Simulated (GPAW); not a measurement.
# B2W (P6/mmm) in GPAW: notebook

One crystal, B2W, is run at these levels: PBEsol, LDA; tasks: band structure, equation of state.

All numbers are computed with GPAW 26.7.0; they aren't measurements. Logs are shortened: lines on timing, memory, paths and dates and some standing lists are left out, and cuts for length are marked. The log counts tension as positive stress, the text compression.

## (1) The crystal as given

Symmetry: P6/mmm, No. 191, hexagonal system. Conventional cell: a = 3.020 Å, b = 3.020 Å, c = 3.050 Å, α = 90.00°, β = 90.00°, γ = 120.00°. W (site symmetry 6/mmm) is surrounded by 12 B at 2.32 Å. Around B (site symmetry -6m2) lie 3 B at 1.74 Å.

## (2) Band structure, PBEsol

Input file run.py:

```python
from ase import Atoms
from ase.dft.bandgap import bandgap
from ase.io import write
from ase.units import GPa
from gpaw import GPAW, PW, setup_paths

setup_paths.insert(0, '.')

atoms = Atoms(['W', 'B', 'B'],
              cell=[[3.02, 0.0, 0.0],
                    [-1.51, 2.6153967194, 0.0],
                    [0.0, 0.0, 3.05]],
              scaled_positions=[[0.0, 0.0, 0.0],
                                [0.6666666667, 0.3333333333, 0.5],
                                [0.3333333333, 0.6666666667, 0.5]],
              pbc=True)

calc = GPAW(mode=PW(800),
            xc='PBEsol',
            kpts={'size': (8, 8, 7), 'gamma': True},
            occupations={'name': 'fermi-dirac', 'width': 0.05},
            nbands=21,
            convergence={'density': 1e-05, 'energy': 1e-05},
            maxiter=150,
            txt='gpaw.txt')
atoms.calc = calc
energy = atoms.get_potential_energy()
forces = atoms.get_forces()
stress = atoms.get_stress()
calc.write('gs.gpw')
write('result.traj', atoms)
print(f'Energy: {energy:.6f} eV')
print('Forces (eV/A):')
print(forces.round(4))
print('Stress (GPa):', (stress / GPa).round(3))
print('Fermi level:', round(calc.get_fermi_level(), 4), 'eV')
print(f'Gap: {bandgap(calc)[0]:.4f} eV, direct: {bandgap(calc, direct=True)[0]:.4f} eV')

path = atoms.cell.bandpath('GMKGALHA,LM,KH', npoints=60, eps=1e-4)
bs_calc = calc.fixed_density(kpts=path, symmetry='off', nbands=31,
                             convergence={'bands': 'CBM+6.0', 'eigenstates': 1e-6}, txt='bands.txt')
bs = bs_calc.band_structure()
bs.write('bs.json')
print(f'Gap on the path: {bandgap(bs_calc)[0]:.4f} eV')
```

Potentials or basis: PAW data sets generated in the run's folder for this functional, pw.

Command:

```
$ gpaw-setup -f PBEsol B W
$ OMP_NUM_THREADS=1 python run.py
```

gpaw.txt:

```text
__  _  _
 | _ |_)|_||  |
 |__||  | ||/\| - 26.7.0

Input parameters:
  mode=PW(ecut=800.0),
  convergence={'density': 1e-05, 'energy': 1e-05},
  kpts=MonkhorstPack(size=(8, 8, 7), gamma=True),
  maxiter=150,
  nbands=21,
  occupations=Occupations(name='fermi-dirac', width=0.05),
  xc=XC(name='PBEsol')

Diagonalizing LCAO Hamiltonian
Converting LCAO to pw mode

         B
            B

       W

Atoms  # Å, Bohr magnetons
|   | symbol |         x |        y |        z |    initial magnetic moments |
|---|--------|-----------|----------|----------|-----------------------------|
| 0 |      W |  0.000000 | 0.000000 | 0.000000 | ( 0.0000,  0.0000,  0.0000) |
| 1 |      B |  1.510000 | 0.871799 | 1.525000 | ( 0.0000,  0.0000,  0.0000) |
| 2 |      B | -0.000000 | 1.743598 | 1.525000 | ( 0.0000,  0.0000,  0.0000) |

Unit cell  # Å
| periodic |         x |        y |        z |  lengths |     angles |
|----------|-----------|----------|----------|----------|------------|
|      yes |  3.020000 | 0.000000 | 0.000000 | 3.020000 |  90.000000 |
|      yes | -1.510000 | 2.615397 | 0.000000 | 3.020000 |  90.000000 |
|      yes |  0.000000 | 0.000000 | 3.050000 | 3.050000 | 120.000000 |

Number of symmetries: 24
Symmetry operations  # r_c * U_cc + t_c -> r_c
|    | kind |            matrix            |
|----|------|------------------------------|
|  0 |  σ   |  1, 1, 0,  0,-1, 0,  0, 0, 1 |
|  1 |  C2  |  1, 1, 0,  0,-1, 0,  0, 0,-1 |
|  2 |  C6  |  1, 1, 0, -1, 0, 0,  0, 0, 1 |
|  3 |  S6  |  1, 1, 0, -1, 0, 0,  0, 0,-1 |
|  4 |  E   |  1, 0, 0,  0, 1, 0,  0, 0, 1 |
|  5 |  σ   |  1, 0, 0,  0, 1, 0,  0, 0,-1 |
|  6 |  σ   |  1, 0, 0, -1,-1, 0,  0, 0, 1 |
|  7 |  C2  |  1, 0, 0, -1,-1, 0,  0, 0,-1 |
|  8 |  σ   |  0, 1, 0,  1, 0, 0,  0, 0, 1 |
|  9 |  C2  |  0, 1, 0,  1, 0, 0,  0, 0,-1 |
| 10 |  C3  |  0, 1, 0, -1,-1, 0,  0, 0, 1 |
| 11 |  S3  |  0, 1, 0, -1,-1, 0,  0, 0,-1 |
| 12 |  C6  |  0,-1, 0,  1, 1, 0,  0, 0, 1 |
| 13 |  S6  |  0,-1, 0,  1, 1, 0,  0, 0,-1 |
| 14 |  σ   |  0,-1, 0, -1, 0, 0,  0, 0, 1 |
| 15 |  C2  |  0,-1, 0, -1, 0, 0,  0, 0,-1 |
| 16 |  σ   | -1, 0, 0,  1, 1, 0,  0, 0, 1 |
| 17 |  C2  | -1, 0, 0,  1, 1, 0,  0, 0,-1 |
| 18 |  C2  | -1, 0, 0,  0,-1, 0,  0, 0, 1 |
| 19 |  i   | -1, 0, 0,  0,-1, 0,  0, 0,-1 |
| 20 |  C3  | -1,-1, 0,  1, 0, 0,  0, 0, 1 |
| 21 |  S3  | -1,-1, 0,  1, 0, 0,  0, 0,-1 |
| 22 |  σ   | -1,-1, 0,  0, 1, 0,  0, 0, 1 |
| 23 |  C2  | -1,-1, 0,  0, 1, 0,  0, 0,-1 |

BZ-sampling:
  Number of BZ points: 448
  Number of IBZ points: 40

  Monkhorst-Pack size: [8, 8, 7]
  Monkhorst-Pack shift: [0.0625, 0.0625, 0.0]

K-points  # in reciprocal-cell coordinates
|     |                                coordinates |     weight |
|-----|--------------------------------------------|------------|
|   0 | (  0.00000000,   0.00000000,   0.00000000) | 0.00223214 |
|   1 | (  0.00000000,   0.00000000,   0.14285714) | 0.00446429 |
|   2 | (  0.00000000,   0.00000000,   0.28571429) | 0.00446429 |
|   3 | (  0.00000000,   0.00000000,   0.42857143) | 0.00446429 |
|   4 | (  0.12500000,   0.00000000,   0.00000000) | 0.01339286 |
|   5 | (  0.12500000,   0.00000000,   0.14285714) | 0.02678571 |
|   6 | (  0.12500000,   0.00000000,   0.28571429) | 0.02678571 |
|   7 | (  0.12500000,   0.00000000,   0.42857143) | 0.02678571 |
|   8 | (  0.25000000,  -0.12500000,   0.00000000) | 0.01339286 |
|   9 | (  0.25000000,  -0.12500000,   0.14285714) | 0.02678571 |
| ... |                                            |            |
|  39 | (  0.50000000,   0.50000000,   0.42857143) | 0.01339286 |

Plane wave coefficients: 1250
Cutoff: 800.0 eV

Spin-components: 1 (collinear spins)
Bands:           21
Projectors:      16
Spin-degeneracy: 2
Datatype:        complex128

Parallelization:
  kpt:    1
  domain: 1
  band:   1

Density:
  Valence electrons: 20.0
  Components: 1
  Grid points: [20 20 20]
  Charge: 0.0  # |e|

Potential:
  Grid points: [20 20 20]

species:
  W:
    name:    Tungsten
    Z:       74.0
    valence: 14
    core:    60
    charge:  0.0  # [|e|]
    compensation charges:
      type: gauss
      rc: 0.40  # [Å]
      lmax: 2
    cutoffs:
      filter: 2.36  # [Å]
      core: 3.02  # [Å]
    projectors
    | kind |    occ | energy [eV] | rcut [Å] |
    |------|--------|-------------|----------|
    |   5s |  2.000 |     -78.864 |    1.344 |
    |   6s |  2.000 |      -5.730 |    1.344 |
    |   5p |  6.000 |     -43.252 |    1.355 |
    |   6p |  0.000 |      -1.338 |    1.355 |
    |   5d |  4.000 |      -4.526 |    1.228 |
    |    d |        |      22.686 |    1.228 |

    Using partial waves for W as LCAO basis

  B:
    name:    Boron
    Z:       5.0
    valence: 3
    core:    2
    charge:  0.0  # [|e|]
    compensation charges:
      type: gauss
      rc: 0.20  # [Å]
      lmax: 2
    cutoffs:
      filter: 1.14  # [Å]
      core: 1.42  # [Å]
    projectors
    | kind |    occ | energy [eV] | rcut [Å] |
    |------|--------|-------------|----------|
    |   2s |  2.000 |      -9.361 |    0.635 |
    |   2p |  1.000 |      -3.555 |    0.635 |
    |    s |        |      17.850 |    0.635 |
    |    p |        |      23.657 |    0.635 |
    |    d |        |       0.000 |    0.635 |

    Using partial waves for B as LCAO basis

Reference energy: -439974.485865  # eV

eigensolver:
  PPCG
  Converge bands: occupied
  niter=2

density mixing:
  MSR1-Mixer
  Pratt-step length: 0.05
  Maximum mixing coefficient: 0.75
  Old densities: 10
  SVD Regularization: 0.005
  Good broyden scale: 1.0
  Trust region scale: 1.0
  Backstep threshold: 4.0
  History deletion threshold: 6.0
  Fourier metric: weight=20.0, sigma=0.015

occupation numbers:
  Fermi-Dirac:
    width: 0.0500  # eV

poisson solver:
  ecut: 6400.0  # eV

xc functional:
  name: PBEsol with 2 nearest neighbor stencil

convergence criteria:
- Maximum integral of absolute [dens]ity change: 1e-05 electrons / valence electron
- Maximum [total energy] change in last 3 cyles: 1e-05 eV / valence electron
- Maximum integral of absolute [eigenst]ate change: 4e-08 eV^2 / valence electron
maximum number of iterations: 150

SCF iterations
|iter     | |      energy | eigst |  dens |
|---------|-|-------------|-------|-------|
|iter:   1| |  -28.436096 | +0.21 |       |
|iter:   2| |  -27.941202 | -2.48 | -0.94 |
|iter:   3| |  -26.772887 | -1.48 | -1.01 |
|iter:   4| |  -26.787466 | -3.47 | -1.83 |
|iter:   5| |  -26.799256 | -3.77 | -2.11 |
|iter:   6| |  -26.799487 | -5.49 | -3.04 |
|iter:   7| |  -26.799506 | -6.44 | -3.63 |
|iter:   8| |  -26.799506c| -7.70c| -4.41 |
|iter:   9| |  -26.799506c| -8.22c| -4.89 |
|iter:  10| |  -26.799506c| -9.08c| -6.16c|

Converged in 10 steps
Energy contributions relative to reference atoms: (reference = -439974.485865)

Energy contributions:
  Kinetic:          39.120650
  Coulomb:         -32.283975
  Zero:             -0.038365
  External:          0.000000
  Xc:              -33.591831
  Entropy:          -0.011969
  Spinorbit:         0.000000
  ----------------------------
  Free energy:     -26.805491
  Extrapolated:    -26.799506

dipole moment: (-5.601508, -9.702097, -11.314304)  # |e|*Ang

Fermi level: 17.168
Eigenvalues  # (at kpt = [0.000, 0.000, 0.000])
| band index |      eig [eV] | occ [0-2] |
|------------|---------------|-----------|
|          0 |       -57.861 |     2.000 |
|          1 |       -22.460 |     2.000 |
|          2 |       -22.209 |     2.000 |
|          3 |       -22.209 |     2.000 |
|          4 |         0.324 |     2.000 |
|          5 |        10.771 |     2.000 |
[... 9 lines left out ...]
|         15 |        20.804 |     0.000 |
|         16 |        24.727 |     0.000 |
|        ... |               |           |
|         20 |        47.336 |     0.000 |

No gap
No difference between direct/indirect transitions

Forces  # eV/Ang
|       x |       y |       z |
|---------|---------|---------|
| 0.00000 | 0.00000 | 0.00000 |  # W    0
| 0.00000 | 0.00000 | 0.00000 |  # B    1
| 0.00000 | 0.00000 | 0.00000 |  # B    2

Stress tensor  # eV/Ang^3
|         x |         y |         z |
|-----------|-----------|-----------|
| -0.150949 | -0.000000 |  0.000000 |
| -0.000000 | -0.150949 |  0.000000 |
|  0.000000 |  0.000000 | -0.249361 |

# Writing to gs.gpw (mode='')
```

It took 29 s on 1 thread of Arm Neoverse V2, shared host; peak memory 0.24 GiB.

What came out:

```
Free energy             : -26.8055 eV
Pressure                : 29.4 GPa
Band gap along the path : none (metal or under the smearing width)
```

Stress tensor (GPa, compression positive):
```
24.18  0.00  0.00
 0.00 24.18  0.00
 0.00  0.00 39.95
```

Levels at the corners of the path, in eV from the Fermi level:
```csv
point,band 7,band 8,band 9,band 10,band 11,band 12,band 13,band 14
Γ,-6.40,-6.33,-3.85,0.27,0.27,3.26,3.26,3.38
M,-6.54,-6.53,-5.62,-0.76,1.31,1.40,2.19,5.63
K,-10.86,-5.01,-5.01,-1.10,-1.10,-0.65,7.68,7.68
Γ,-6.40,-6.33,-3.85,0.27,0.27,3.26,3.26,3.38
A,-3.82,-3.82,-3.07,-3.07,-2.84,-2.84,0.66,3.21
L,-8.27,-8.15,-5.21,1.94,2.00,3.13,5.06,5.36
H,-7.53,-6.33,-6.33,1.65,3.44,4.81,4.81,4.90
A,-3.82,-3.82,-3.07,-3.07,-2.84,-2.84,0.66,3.21
L,-8.27,-8.15,-5.21,1.94,2.00,3.13,5.06,5.36
M,-6.54,-6.53,-5.62,-0.76,1.31,1.40,2.19,5.63
K,-10.86,-5.01,-5.01,-1.10,-1.10,-0.65,7.68,7.68
H,-7.53,-6.33,-6.33,1.65,3.44,4.81,4.81,4.90
```

Caveat: the pressure on the cell as given is tens of GPa; spin-orbit coupling is left out, which moves the levels of the heavy elements.

## (3) Band structure, LDA

run.py: that of step 2 with these lines changed.

```diff
@@ -4,5 +4,3 @@
 from ase.units import GPa
-from gpaw import GPAW, PW, setup_paths
-
-setup_paths.insert(0, '.')
+from gpaw import GPAW, PW
 
@@ -18,3 +16,3 @@
 calc = GPAW(mode=PW(800),
-            xc='PBEsol',
+            xc='LDA',
             kpts={'size': (8, 8, 7), 'gamma': True},
```

Potentials or basis: the program's PAW data sets (release 1.2.1) made for this functional, pw.

Command:

```
$ OMP_NUM_THREADS=1 python run.py
```

Run time: 25 s. Hardware: 1 thread of Arm Neoverse V2, shared host; peak memory 0.24 GiB.

Results (log left out):

* Free energy: -28.0423 eV
* Pressure: 21.0 GPa
* Band gap along the path: none (metal or under the smearing width)

Stress tensor (GPa, compression positive):
```
15.56  0.00  0.00
 0.00 15.56  0.00
 0.00  0.00 32.00
```

Levels at the corners of the path, in eV from the Fermi level:
| point | band 6 | band 7 | band 8 | band 9 | band 10 | band 11 | band 12 | band 13 | band 14 | band 15 |
| --- | --- | --- | --- | --- | --- | --- | --- | --- | --- | --- |
| Γ | -6.39 | -6.39 | -6.28 | -3.83 | 0.25 | 0.25 | 3.20 | 3.20 | 3.40 | 3.40 |
| M | -11.26 | -6.52 | -6.49 | -5.61 | -0.76 | 1.28 | 1.38 | 2.16 | 5.71 | 7.01 |
| K | -10.74 | -10.74 | -5.00 | -5.00 | -1.10 | -1.10 | -0.66 | 7.61 | 7.61 | 10.66 |
| Γ | -6.39 | -6.39 | -6.28 | -3.83 | 0.25 | 0.25 | 3.20 | 3.20 | 3.40 | 3.40 |
| A | -11.53 | -3.81 | -3.81 | -3.09 | -3.09 | -2.82 | -2.82 | 0.64 | 3.20 | 7.80 |
| L | -9.37 | -8.26 | -8.11 | -5.15 | 1.91 | 1.97 | 3.23 | 5.04 | 5.30 | 5.96 |
| H | -11.88 | -7.49 | -6.28 | -6.28 | 1.63 | 3.47 | 4.79 | 4.79 | 4.92 | 4.92 |
| A | -11.53 | -3.81 | -3.81 | -3.09 | -3.09 | -2.82 | -2.82 | 0.64 | 3.20 | 7.80 |
| L | -9.37 | -8.26 | -8.11 | -5.15 | 1.91 | 1.97 | 3.23 | 5.04 | 5.30 | 5.96 |
| M | -11.26 | -6.52 | -6.49 | -5.61 | -0.76 | 1.28 | 1.38 | 2.16 | 5.71 | 7.01 |
| K | -10.74 | -10.74 | -5.00 | -5.00 | -1.10 | -1.10 | -0.66 | 7.61 | 7.61 | 10.66 |
| H | -11.88 | -7.49 | -6.28 | -6.28 | 1.63 | 3.47 | 4.79 | 4.79 | 4.92 | 4.92 |

Caveat: spin-orbit coupling is left out, which moves the levels of the heavy elements.

## (4) Equation of state, LDA

Input file run.py:

```python
from ase import Atoms
from ase.eos import EquationOfState
from ase.io import Trajectory
from ase.units import GPa
from gpaw import GPAW, PW

atoms = Atoms(['W', 'B', 'B'],
              cell=[[3.02, 0.0, 0.0],
                    [-1.51, 2.6153967194, 0.0],
                    [0.0, 0.0, 3.05]],
              scaled_positions=[[0.0, 0.0, 0.0],
                                [0.6666666667, 0.3333333333, 0.5],
                                [0.3333333333, 0.6666666667, 0.5]],
              pbc=True)

traj = Trajectory('eos.traj', 'w')
volumes, energies = [], []
for x in [0.94, 0.96, 0.98, 1.0, 1.02, 1.04, 1.06]:
    a = atoms.copy()
    a.set_cell(atoms.cell * x**(1 / 3), scale_atoms=True)
    calc = GPAW(mode=PW(800),
                xc='LDA',
                kpts={'size': (8, 8, 7), 'gamma': True},
                occupations={'name': 'fermi-dirac', 'width': 0.05},
                nbands=21,
                convergence={'density': 1e-05, 'energy': 1e-05},
                maxiter=150,
                txt=f'eos-{x:.2f}.txt')
    a.calc = calc
    energies.append(a.get_potential_energy(force_consistent=True))
    volumes.append(a.get_volume())
    p = -a.get_stress()[:3].mean() / GPa
    calc.write(f'eos-{x:.2f}.gpw')
    traj.write(a)
    print(f'{x:.2f} {volumes[-1]:10.4f} A^3 {energies[-1]:14.6f} eV {p:9.3f} GPa', flush=True)

v0, e0, B = EquationOfState(volumes, energies, eos='birchmurnaghan').fit()
print(f'V0 = {v0:.4f} A^3, E0 = {e0:.6f} eV, B0 = {B / GPa:.2f} GPa')
```

Command:

```
$ OMP_NUM_THREADS=1 python run.py
```

Wall time 92 s (1 thread of Arm Neoverse V2, shared host); peak memory 0.26 GiB.

Results (log left out):

- Equilibrium volume: 8.47 Å³/atom
- Bulk modulus at fixed shape and positions: 362 GPa
- Pressure derivative of the bulk modulus: 4.0

Energy against volume, from the lowest point:
```csv
volume (Å³/atom),energy (meV/atom)
7.548,135.92
7.709,89.27
7.870,53.46
8.030,27.49
8.191,10.47
8.351,1.54
8.512,0.00
```

Caveat: the cell was scaled at fixed shape and fractional positions, which overstates the stiffness of a crystal with free parameters, most of all of layers and chains.

## (5) For comparison

An earlier run on the cell as given: functional PBEsol; potentials or basis PAW data sets generated in the run's folder for this functional; cutoff 800 eV; basis pw; k mesh 10 × 10 × 9; occupations fermi-dirac, width 0.05 eV; no spin polarisation.

* Pressure: 29.4 GPa
* Band gap on the k mesh: none (metal or under the smearing width)

## (6) The runs side by side

| task | level | potentials or basis | k mesh | band path | band points | pressure (GPa) |
| --- | --- | --- | --- | --- | --- | --- |
| band structure | PBEsol | PAW data sets generated in the run's folder for this functional, pw | 8 × 8 × 7 | GMKGALHA,LM,KH | 60 | 29.4 |
| band structure | LDA | the program's PAW data sets (release 1.2.1) made for this functional, pw | 8 × 8 × 7 | GMKGALHA,LM,KH | 60 | 21.0 |
| equation of state | LDA | the program's PAW data sets (release 1.2.1) made for this functional, pw | 8 × 8 × 7 | - | - | - |
| single point | PBEsol | PAW data sets generated in the run's folder for this functional, pw | 10 × 10 × 9 | - | - | 29.4 |

Alike in all rows: no spin polarisation; cell as given; cutoff (eV) 800; smearing fermi-dirac 0.05 eV.

Caveats: the pressure on the cell as given is tens of GPa (some runs); spin-orbit coupling is left out, which moves the levels of the heavy elements (some runs); the cell was scaled at fixed shape and fractional positions, which overstates the stiffness of a crystal with free parameters, most of all of layers and chains (some runs).

Total energies depend on the potentials used, so only differences within one code and one set of settings carry meaning.
